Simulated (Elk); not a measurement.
Runs of Elk 11.2.3 (patched build) on PbF2 (Fluorocronite). The structure is cubic, space group Fm-3m (No. 225). Conventional cell: a = 5.927 Å, b = 5.927 Å, c = 5.927 Å, α = 90.00°, β = 90.00°, γ = 90.00°. Pb (site symmetry m-3m) has 8 F at 2.57 Å as nearest neighbours. Around F (site symmetry -43m) lie 4 Pb at 2.57 Å. 

```csv
task,level,potentials or basis,muffin-tin radii,gmaxvr,lmaxapw,nxlo,lorbcnd,rgkmax,gap on the mesh (eV),V0 of scaled cells (Å³/atom),B0 (GPa)
equation of state,PBEsol,APW+lo converged,"Pb 2.65, F 1.89 bohr",20,10,2,yes,10,-,(a),76
band structure,PBEsol,APW+lo,"Pb 2.65, F 1.89 bohr",14,9,-,-,8,4.31,-,-
single point,PBEsol,APW+lo converged,"F 1.89, Pb 2.65 bohr",20,10,2,yes,10,4.31,-,-
equation of state,PBE,APW+lo converged,"F 1.89, Pb 2.65 bohr",20,10,2,yes,10,-,18.01,66
band structure,TB-mBJ,APW+lo,"Pb 2.65, F 1.89 bohr",14,9,-,-,8,(b),-,-
band structure,LDA,APW+lo,"Pb 2.65, F 1.89 bohr",14,9,-,-,8,4.26,-,-
single point,PBE,APW+lo,"Pb 2.65, F 1.89 bohr",14,9,-,-,8,4.42,-,-
single point,PBE,APW+lo converged,"Pb 2.65, F 1.89 bohr",20,10,2,yes,10,4.42,-,-
```

Alike in all rows: no spin polarisation; cell as given; k mesh 8 × 8 × 8; smearing fermi-dirac 0.05 eV.

**Question.** Estimate the missing entries.

**Answer.** (a) 17.10; (b) 5.83.

Caveats: spin-orbit coupling is left out, which as a rule narrows the gap of such compounds by several tenths of an eV (some runs); this is a model potential without an energy functional, so only levels have meaning (some runs).

A k mesh can miss the band edges, and the runs leave out spin-orbit coupling on Pb.

Not every run made on this cell is shown here.

Wall time of the runs with 3 atoms in the input: LDA band structure, 9.2 s on 8 threads; PBEsol band structure, 9.8 s on 8 threads; PBE single point (2 runs), 15 to 78 s each on 4 threads; PBEsol single point, 47 s on 8 threads; TB-mBJ band structure, 61 s on 8 threads; PBEsol equation of state, 3.5 min on 8 threads; PBE equation of state, 7.5 min on 4 threads. They ran on various AMD EPYC, Arm Neoverse and Intel Xeon processors. This isn't a like-for-like benchmark. The hosts were shared with other jobs, which can slow a run.
